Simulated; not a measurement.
# HoSi2Ir2 (I4/mmm): notebook

Runs on HoSi2Ir2. Level: PBEsol. Tasks: band structure.

Program: an electronic-structure code. These are calculated values, not measurements. Logs are shortened: lines on timing, memory, paths and dates and some standing lists are left out, and cuts for length are marked.

## (1) The structure

It takes space group I4/mmm (No. 139, tetragonal). Conventional cell: a = 4.042 Å, b = 4.042 Å, c = 9.707 Å, α = 90.00°, β = 90.00°, γ = 90.00°. Ir (site symmetry -4m2) is surrounded by 4 Si at 2.36 Å. Ho (site symmetry 4/mmm) has 8 Si at 3.11 Å and 8 Ir at 3.16 Å as nearest neighbours. Around Si (site symmetry 4mm) lie 4 Ir at 2.36 Å and 1 Si at 2.43 Å.

## (2) Band structure, PBEsol, collinear spin, ferromagnetic start

Input file input.yaml:

```yaml
crystal:
  lattice:
    - [-2.021, 2.021, 4.8535]
    - [2.021, -2.021, 4.8535]
    - [2.021, 2.021, -4.8535]
  atoms:
    - { symbol: Ir, position: [0.25, 0.75, 0.5], spin: 0.6 }
    - { symbol: Ir, position: [0.75, 0.25, 0.5], spin: 0.6 }
    - { symbol: Ho, position: [0.0, 0.0, 0.0], spin: 4.0 }
    - { symbol: Si, position: [0.625, 0.625, 0.0] }
    - { symbol: Si, position: [0.375, 0.375, 0.0] }
hamiltonian:
  xc: pbesol
  pseudopotentials: { kind: paw }
magnetization:
  spin_polarized: true
kpoints:
  mp_grid: { grid: [9, 9, 9] }
  band_path:
    path:
      - [[0.0, 0.0, 0.0], [0.0, 0.0, 0.5], [-0.0866947031, 0.0866947031, 0.5], [-0.2933473515, 0.2933473515, 0.2933473515], [0.0, 0.0, 0.0], [0.5, 0.5, -0.5], [0.2933473515, 0.7066526485, -0.2933473515], [0.0, 0.5, 0.0], [0.25, 0.25, 0.25], [0.5, 0.5, -0.0866947031], [0.5, 0.5, -0.5]]
      - [[0.0, 0.0, 0.5], [0.25, 0.25, 0.25]]
    npoints: 14
scf:
  occupations: { method: fermi_dirac, width: 0.05 }
  n_extra_bands: 12
output:
  forces: true
  stress: true
  eigenvalues: true
  fatbands: true
```

Potentials or basis: built-in PAW.

Launch:

```sh
$ dft run input.yaml --threads 2 --pin off --max-ram 5632MiB --backend cpu --events-out ev --progress --plain --runs-dir out
```

Standard output:

```text
Warning: RAYON_NUM_THREADS=2 ignored (pool sized by the plan → 2); use --threads N
Ho: projections on atomic orbitals take those of the free atom [Kr 4d10] 4f11 5s2 5p6 5d0 6s2, of charge +0.00 (hamiltonian.pseudopotentials.projection_atoms); the dataset's partial waves leave at most 4.5e-4 of an orbital's norm unspanned inside its sphere
scf.n_extra_bands = 12 over 32 filled bands (N_el = 63.0): the run solves 44 bands
Engine: dft, x86_64-unknown-linux-gnu
Pseudopotentials: kind: paw
Pseudopotential: Ir, paw, valence charge 17, recommended cutoff 420 eV (normal), Ir.paw
Pseudopotential: Ho, paw, valence charge 21, recommended cutoff 420 eV (normal), Ho.paw
Pseudopotential: Si, paw, valence charge 4, recommended cutoff 420 eV (normal), Si.paw
Functional definition: PBEsol
  exchange = pbesol_x
  correlation = pbesol_c
Crystal: 5 atoms, lattice volume = 79.295 Å³
Basis set: ecut = 420 eV, 1573 PW (Γ), exchange–correlation on 80×80×80 points (8 copies of the dense FFT grid, shifted against one another)
Bands: 44, of which v1, the nominal top of the filled ones, is band 32 counted from 1 (31 counted from 0)
Symmetry: 16 space group operations
Space group: I4/mmm (ITA 139), of the structure as read, at distance tolerance 4.3e-5 Å
Magnetic group: BNS 139.531 (UNI 1191), of the structure as read, at distance tolerance 4.3e-5 Å
k-points: 75 of 729
Non-local potential: Ir, projectors of the file, l = 0: 3, l = 1: 2, l = 2: 2, l = 3: 1
Non-local potential: Ho, projectors of the file, l = 0: 3, l = 1: 2, l = 2: 2, l = 3: 3
Non-local potential: Si, projectors of the file, l = 0: 2, l = 1: 2, l = 2: 2
PAW form: soft (Blöchl's): semilocal exchange-correlation on the pseudo side does not see the compensation charge
PAW frozen core: Ir, regenerated for the run's functional, and the local potential with it (the file was generated under x = pbe(κ = 0.804, μ = 0.2195149727645171), c = pbe(β = 0.06672455060314922))
PAW frozen core: Ho, regenerated for the run's functional, and the local potential with it (the file was generated under x = pbe(κ = 0.804, μ = 0.2195149727645171), c = pbe(β = 0.06672455060314922))
PAW frozen core: Si, regenerated for the run's functional, and the local potential with it (the file was generated under x = pbe(κ = 0.804, μ = 0.2195149727645171), c = pbe(β = 0.06672455060314922))
PAW one-centre angular grid: Ir, 590 points (default); XC on 64 Gauss nodes
PAW one-centre angular grid: Ho, 590 points (default); XC on 64 Gauss nodes
PAW one-centre angular grid: Si, 110 points (default); XC on 64 Gauss nodes
Initial density: superposition of atomic densities (chi_scale 0.1, normalization cell, long waves kept (reshape's long-wave potential 0.00 eV rms))
Starting moments: Σ|m| = 5.2 μB on 3 of 5 sites
Initial wavefunctions: pseudopotential atomic-orbital guess
Functional: x = pbesol(κ = 0.804, μ = 0.12345679012345678), c = pbesol(β = 0.046)
SCF iter   1: F=—  HF=-36056.521788 eV  |F-HF|=—  |Δ(HF+E_count)|=         —  Δρ=5.00e-2 (↑5.00e-2 ↓2.90e-2)  dr2=5.96e0  dr2_m=2.19e-1  M=3.580 μB ∫|m|=3.632 μB  β_m=0.30  ethr=3.10e-3  ⟨swp⟩=6.1  Hψ=27958  notcnv=0  defer=17
Mixer restart at iter 1: flushing history
preconditioner: auto → Kerker (q_TF=auto, 2.626 Å⁻¹)  [metal: Δε(μ)=0.003 eV  Ē_g=10.262 eV  σ=0.050 eV  W_gap=0.01  n_scr=32 (ndim 8)  ℏωp=28.0 eV  f_vac=0.000  D(μ)=21.86/eV (n_scr^D=454)]
spin=Collinear: Kerker preconditioning applied to the charge; magnetization (m = ρ↑ − ρ↓) channel mixes plain (no charge-response kernel on spin).
SCF iter   2: F=—  HF=-36054.306305 eV  |F-HF|=—  |Δ(HF+E_count)|=    2.22e0  Δρ=3.64e-2 (↑3.64e-2 ↓2.18e-2)  dr2=3.59e0  dr2_m=1.11e-1  M=3.555 μB ∫|m|=3.607 μB  β_m=0.65  ethr=3.10e-3  ⟨swp⟩=3.1  Hψ=12213  notcnv=0  defer=452
SCF iter   3: F=—  HF=-36052.983572 eV  |F-HF|=—  |Δ(HF+E_count)|=    1.32e0  Δρ=1.17e-2 (↑1.17e-2 ↓1.09e-2)  dr2=4.28e-1  dr2_m=5.49e-4  M=3.476 μB ∫|m|=3.553 μB  β_m=0.54  ethr=3.10e-3  ⟨swp⟩=3.0  Hψ=14234  notcnv=0  defer=447
SCF iter   4: F=—  HF=-36053.266300 eV  |F-HF|=—  |Δ(HF+E_count)|=   2.83e-1  Δρ=6.29e-3 (↑3.87e-3 ↓6.29e-3)  dr2=7.60e-2  dr2_m=3.31e-3  M=3.513 μB ∫|m|=3.603 μB  β_m=0.65  ethr=6.80e-4  ⟨swp⟩=4.4  Hψ=14168  notcnv=0  defer=509
SCF iter   5: F=—  HF=-36053.594671 eV  |F-HF|=—  |Δ(HF+E_count)|=   3.28e-1  Δρ=5.14e-3 (↑1.40e-3 ↓5.14e-3)  dr2=2.49e-2  dr2_m=4.22e-3  M=3.538 μB ∫|m|=3.631 μB  β_m=0.82  ethr=1.21e-4  ⟨swp⟩=2.7  Hψ=13847  notcnv=0  defer=338
SCF iter   6: F=—  HF=-36053.746022 eV  |F-HF|=—  |Δ(HF+E_count)|=   1.51e-1  Δρ=3.36e-3 (↑2.24e-3 ↓3.36e-3)  dr2=5.10e-2  dr2_m=1.15e-3  M=3.586 μB ∫|m|=3.679 μB  β_m=0.91  ethr=3.96e-5  ⟨swp⟩=3.0  Hψ=13030  notcnv=0  defer=335
SCF iter   7: F=—  HF=-36053.827613 eV  |F-HF|=—  |Δ(HF+E_count)|=   8.16e-2  Δρ=2.47e-3 (↑2.43e-3 ↓2.47e-3)  dr2=4.42e-2  dr2_m=2.27e-5  M=3.594 μB ∫|m|=3.679 μB  β_m=0.96  ethr=3.96e-5  ⟨swp⟩=3.0  Hψ=13885  notcnv=0  defer=343
[... 29 lines left out ...]
SCF iter   9: F=—  HF=-36053.867169 eV  |F-HF|=—  |Δ(HF+E_count)|=         —  Δρ=1.46e-2 (↑3.16e-4 ↓1.46e-2)  dr2=1.85e-2  dr2_m=3.88e-2  M=3.568 μB ∫|m|=3.669 μB  β_m=0.98  ethr=8.60e-6  ⟨swp⟩=2.0  Hψ=19780  notcnv=0  defer=565
Mixer restart at iter 9: flushing history
iteration 9: the lowest order of the open f orbitals that was found in this iteration's bands is taken; the next order that was found lies 35 meV over it there
SCF iter  10: F=—  HF=-36054.267432 eV  |F-HF|=—  |Δ(HF+E_count)|=         —  Δρ=5.58e-3 (↑1.12e-3 ↓5.58e-3)  dr2=2.81e-2  dr2_m=4.12e-3  M=3.612 μB ∫|m|=3.714 μB  β_m=0.98  ethr=8.60e-6  ⟨swp⟩=3.0  Hψ=20705  notcnv=0  defer=591
Mixer restart at iter 10: flushing history
SCF iter  11: F=—  HF=-36054.292539 eV  |F-HF|=—  |Δ(HF+E_count)|=         —  Δρ=5.90e-3 (↑3.21e-3 ↓5.90e-3)  dr2=4.63e-2  dr2_m=1.53e-3  M=3.579 μB ∫|m|=3.679 μB  β_m=0.98  ethr=8.60e-6  ⟨swp⟩=3.7  Hψ=26628  notcnv=0  defer=592
Mixer restart at iter 11: flushing history
SCF iter  12: F=—  HF=-36054.453009 eV  |F-HF|=—  |Δ(HF+E_count)|=   1.60e-1  Δρ=1.06e-2 (↑8.58e-3 ↓1.06e-2)  dr2=2.14e-1  dr2_m=1.14e-3  M=3.613 μB ∫|m|=3.725 μB  β_m=0.64  ethr=8.60e-6  ⟨swp⟩=5.7  Hψ=36141  notcnv=0  defer=589  recentre
SCF iter  13: F=—  HF=-36054.264633 eV  |F-HF|=—  |Δ(HF+E_count)|=   1.88e-1  Δρ=1.32e-3 (↑2.01e-4 ↓1.32e-3)  dr2=1.27e-3  dr2_m=2.49e-4  M=3.584 μB ∫|m|=3.687 μB  β_m=0.82  ethr=8.60e-6  ⟨swp⟩=4.9  Hψ=33092  notcnv=0  defer=589
SCF iter  14: F=—  HF=-36054.267003 eV  |F-HF|=—  |Δ(HF+E_count)|=   2.37e-3  Δρ=8.64e-4 (↑1.45e-4 ↓8.64e-4)  dr2=8.84e-4  dr2_m=1.05e-4  M=3.573 μB ∫|m|=3.675 μB  β_m=0.91  ethr=2.01e-6  ⟨swp⟩=2.0  Hψ=20003  notcnv=0  defer=587
SCF iter  15: F=—  HF=-36054.266945 eV  |F-HF|=—  |Δ(HF+E_count)|=   5.75e-5  Δρ=1.90e-4 (↑1.10e-4 ↓1.90e-4)  dr2=3.96e-5  dr2_m=7.09e-6  M=3.565 μB ∫|m|=3.668 μB  β_m=0.96  ethr=1.40e-6  ⟨swp⟩=2.0  Hψ=17533  notcnv=0  defer=592
SCF iter  16: F=—  HF=-36054.267129 eV  |F-HF|=—  |Δ(HF+E_count)|=   1.84e-4  Δρ=3.58e-5 (↑2.71e-5 ↓3.58e-5)  dr2=2.61e-6  dr2_m=2.66e-7  M=3.570 μB ∫|m|=3.673 μB  β_m=0.98  ethr=6.28e-8  ⟨swp⟩=2.0  Hψ=17996  notcnv=0  defer=591
SCF iter  17: F=—  HF=-36054.267128 eV  |F-HF|=—  |Δ(HF+E_count)|=   1.05e-6  Δρ=5.17e-5 (↑7.42e-6 ↓5.17e-5)  dr2=2.03e-6  dr2_m=3.99e-7  M=3.570 μB ∫|m|=3.673 μB  β_m=0.99  ethr=4.14e-9  ⟨swp⟩=2.1  Hψ=17801  notcnv=0  defer=591
SCF iter  18: F=—  HF=-36054.267131 eV  |F-HF|=—  |Δ(HF+E_count)|=   3.28e-6  Δρ=1.89e-5 (↑3.91e-6 ↓1.89e-5)  dr2=2.92e-7  dr2_m=5.08e-8  M=3.570 μB ∫|m|=3.674 μB  β_m=0.99  ethr=3.23e-9  ⟨swp⟩=2.0  Hψ=17134  notcnv=0  defer=591
SCF iter  19: F=—  HF=-36054.267132 eV  |F-HF|=—  |Δ(HF+E_count)|=   7.95e-7  Δρ=8.74e-6 (↑2.21e-6 ↓8.74e-6)  dr2=6.70e-8  dr2_m=1.28e-8  M=3.571 μB ∫|m|=3.674 μB  β_m=1.00  ethr=4.63e-10  ⟨swp⟩=2.1  Hψ=17408  notcnv=0  defer=591
SCF iter  20: F=—  HF=-36054.267132 eV  |F-HF|=—  |Δ(HF+E_count)|=   1.19e-7  Δρ=3.88e-6 (↑1.05e-6 ↓3.88e-6)  dr2=1.76e-8  dr2_m=1.85e-9  M=3.571 μB ∫|m|=3.674 μB  β_m=1.00  ethr=1.06e-10  ⟨swp⟩=2.0  Hψ=17434  notcnv=0  defer=591
SCF iter  21: F=-36054.267132 eV  HF=-36054.267132 eV  |F-HF|=3.58e-8  |Δ(HF+E_count)|=   1.13e-8  Δρ=6.65e-6 (↑5.58e-7 ↓6.65e-6)  dr2=3.37e-8  dr2_m=8.36e-9  M=3.571 μB ∫|m|=3.674 μB  ethr=2.79e-11  ⟨swp⟩=9.3  Hψ=48203  notcnv=0
SCF 2 converged in 21 iterations: F = -36054.267132 eV  dr2 = 3.37e-8
NSCF: frozen V_eff on 156 k-points
SCF converged after 21 iterations
Magnetization: 3.5707 μB (33.2854 up, 29.7146 down)
Absolute magnetization: 3.6687 μB (∫|ρ↑−ρ↓|, with the PAW one-centre terms)
Spin contamination: 0.1019 ħ² per cell (⟨S²⟩ above its minimum at these occupations)
Per-site moments (μB) at R_I (Å): [(0.0007936758404815825, 0.9723737033101834), (0.0007936758404814079, 0.9723737033101834), (3.6042533472264076, 1.2808215265193703), (-0.004852195663996642, 0.9723737033101834), (-0.004852195663996934, 0.9723737033101834)]
Free energy (F): -36054.267132 eV
Harris-Foulkes:  -36054.267132 eV  (|F-HF|=3.58e-8)
Internal energy: -36054.241221 eV  (E = F + TS)
E sigma→0 (E₀):  -36054.254177 eV
Entropy (-TS):   -0.025911 eV (-5.182 meV/atom)
Fermi energy:    17.868596 eV
--- Per-component energies (eV) ---
  E_band       = -219.003877
  E_kinetic    = 1714.796594
  E_local      = -6935.531941  (includes V_loc(G=0)·N_el)
  E_nonlocal   = 831.090304
  E_hartree    = 2891.529793
  E_xc         = -843.622249
  E_vxc        = -926.380830  (∫ρ·V_xc dr)
  E_paw        = -26068.488133  (= ΣΔE_a)
  E_vpaw       = -686.026989  (= ΣTr[D̂ρ^β])
  E_aug_tail   = 0.000194  (compensation charges beyond the density's cutoff)
  E_ewald      = -7645.500565
  E_core_change = 1.484782  (= ΣΔE_core)
  E_smearing   = -0.025911  (= −TS)
  E_closure    = -0.000000  (closes the sum)
  Σ components = -36054.267132   (vs F -36054.267132, Δ=0.00e0)
--- Forces (eV/Å), atoms counted from 1 ---
  atom   1  Ir     0.00000000     0.00000000     0.00000000
  atom   2  Ir     0.00000000     0.00000000     0.00000000
  atom   3  Ho     0.00000000     0.00000000     0.00000000
  atom   4  Si     0.00000000     0.00000000    -0.95008593
  atom   5  Si     0.00000000     0.00000000     0.95008593
  max |Σ_I F_I| component: 1.11e-16 eV/Å
--- Stress (GPa, compression-positive) ---
        3.817725       0.229774       0.000000
        0.229774       3.817725      -0.000000
        0.000000       0.000000       7.549845
  P = ⅓ Tr σ = 5.0618 GPa (50.618 kbar)
--- Band table (eV; the first three rows and the last of 250) ---
  k-point 0 ↑: bands = ["-74.6725", "-74.6504", "-31.7722", "-31.7719", "-31.5393", "-31.5390", "-31.4445", "-31.3920", "-30.0413", "-5.0431", "-5.0264", "-4.9839", "5.7452", "8.9368", "10.5887", "11.9885", "12.2967", "12.3013", "14.4789", "14.6955", "14.7442", "14.7505", "14.7780", "14.9053", "14.9068", "15.5454", "15.5960", "15.6639", "15.8085", "15.8765", "16.5612", "16.6968", "16.7028", "17.4793", "18.4094", "20.6349", "20.6459", "21.2844", "21.9513", "22.2906", "22.4262", "24.4296", "24.4508", "26.3270"]
  k-point 1 ↑: bands = ["-74.6712", "-74.6517", "-31.7755", "-31.7427", "-31.5707", "-31.5363", "-31.4413", "-31.3949", "-30.0404", "-5.0425", "-5.0411", "-4.9952", "6.0140", "9.0629", "10.7995", "11.8765", "12.3577", "12.4839", "13.8659", "14.1929", "14.6416", "14.7332", "14.7642", "14.9423", "15.4354", "15.5499", "15.5940", "15.5966", "15.6959", "15.9888", "16.1817", "16.2434", "16.6036", "17.3724", "18.7157", "19.2706", "21.1699", "21.8408", "22.2744", "22.6311", "23.6417", "23.9200", "25.1089", "25.3029"]
  k-point 2 ↑: bands = ["-74.6679", "-74.6550", "-31.7845", "-31.6675", "-31.6497", "-31.5296", "-31.4332", "-31.4024", "-30.0382", "-5.0791", "-5.0361", "-5.0236", "6.7213", "9.3698", "10.8650", "11.9345", "12.7884", "12.8186", "12.9755", "13.2889", "14.6721", "14.7005", "14.7138", "14.7833", "15.2530", "15.3257", "15.5725", "15.6511", "15.6638", "15.7848", "15.8902", "16.0518", "16.4118", "17.1631", "18.5783", "18.9432", "22.0219", "22.3345", "22.8886", "23.1093", "23.1781", "23.4104", "24.4617", "26.3110"]
  k-point 124 ↓: bands = ["-74.6710", "-74.6503", "-31.7654", "-31.7648", "-31.5465", "-31.5459", "-31.4422", "-31.3907", "-28.4962", "-3.9924", "-3.9371", "-3.9019", "7.0233", "7.5985", "10.9264", "12.0623", "12.2534", "12.3672", "13.5173", "13.7998", "14.2956", "14.6948", "16.4065", "16.5373", "16.8225", "17.5222", "17.5742", "17.5762", "17.8199", "18.3068", "18.3987", "18.4375", "18.7239", "18.7852", "20.2140", "20.9467", "21.4005", "21.9617", "22.0571", "22.5697", "23.3145", "23.5275", "23.7437", "23.8279"]
```

Wall time 3 min (2 threads of Intel Xeon Platinum 8259CL at 2.50GHz (Skylake/Cascade Lake), shared host); peak memory 0.87 GiB.

Results:

| Item | Value |
| --- | --- |
| Free energy | -36054.2671 eV |
| Pressure | 5.1 GPa |
| Band gap on the k mesh | none (metal or under the smearing width) |
| Net moment | 3.57 μB per cell |
| Absolute moment | 3.67 μB per cell |
| Site moments | Ir +0.00; Ho +3.60; Si -0.00 μB |

Stress tensor (GPa, compression positive):
```
3.82 0.23 0.00
0.23 3.82 0.00
0.00 0.00 7.55
```

Levels at the corners of the path, in eV from the Fermi level:
Spin up:
| point | band 31 | band 32 | band 33 | band 34 | band 35 | band 36 | band 37 | band 38 |
| --- | --- | --- | --- | --- | --- | --- | --- | --- |
| Γ | -1.31 | -1.17 | -1.17 | -0.39 | 0.54 | 2.77 | 2.78 | 3.42 |
| X | -1.98 | -1.83 | -1.78 | -1.40 | 0.93 | 1.11 | 3.79 | 4.06 |
| Y | -2.19 | -1.98 | -1.42 | -0.54 | 0.94 | 1.22 | 3.92 | 4.15 |
| S | -2.25 | -2.18 | 0.11 | 0.42 | 1.20 | 3.02 | 3.25 | 4.00 |
| Γ | -1.31 | -1.17 | -1.17 | -0.39 | 0.54 | 2.77 | 2.78 | 3.42 |
| Z | -0.46 | -0.46 | 0.05 | 0.54 | 2.05 | 2.81 | 3.93 | 4.11 |
| S1 | -2.25 | -2.18 | 0.11 | 0.42 | 1.20 | 3.02 | 3.25 | 4.00 |
| N | -2.22 | -1.95 | -1.35 | 0.23 | 2.31 | 2.59 | 3.64 | 4.15 |
| P | -1.96 | -1.86 | -1.64 | -1.63 | 1.04 | 1.04 | 3.39 | 4.48 |
| Y1 | -2.22 | -1.98 | -1.42 | -0.54 | 0.94 | 1.22 | 3.93 | 4.15 |
| Z | -0.46 | -0.46 | 0.05 | 0.54 | 2.05 | 2.81 | 3.93 | 4.11 |
| X | -1.98 | -1.83 | -1.78 | -1.40 | 0.93 | 1.11 | 3.79 | 4.06 |
| P | -1.96 | -1.86 | -1.64 | -1.63 | 1.04 | 1.04 | 3.39 | 4.48 |
Spin down:
```tsv
point	band 28	band 29	band 30	band 31	band 32	band 33
Γ	-0.41	-0.32	-0.26	0.17	0.51	0.54
X	-0.42	-0.36	-0.29	0.11	0.50	0.57
Y	-0.41	-0.35	-0.30	0.18	0.51	0.58
S	-0.32	-0.10	0.09	0.51	0.54	0.59
Γ	-0.41	-0.32	-0.26	0.17	0.51	0.54
Z	-0.16	-0.05	0.13	0.54	0.57	0.71
S1	-0.32	-0.10	0.09	0.51	0.54	0.59
N	-0.36	-0.28	0.07	0.31	0.51	0.57
P	-0.40	-0.35	-0.32	0.11	0.54	0.55
Y1	-0.37	-0.35	-0.34	0.18	0.53	0.56
Z	-0.16	-0.05	0.13	0.54	0.57	0.71
X	-0.42	-0.36	-0.29	0.11	0.50	0.57
P	-0.40	-0.35	-0.32	0.11	0.54	0.55
```

Caveat: the magnetic or orbital state may not be the lowest; spin-orbit coupling is left out, which moves the levels of the heavy elements; without U or exact exchange the f levels are misplaced, which can close gaps and shift moments and volumes; the PAW data sets come from PBE, with cores solved anew for the run's functional, which leaves a small shift of forces and pressure.

(Continued in part 2 of 2.)
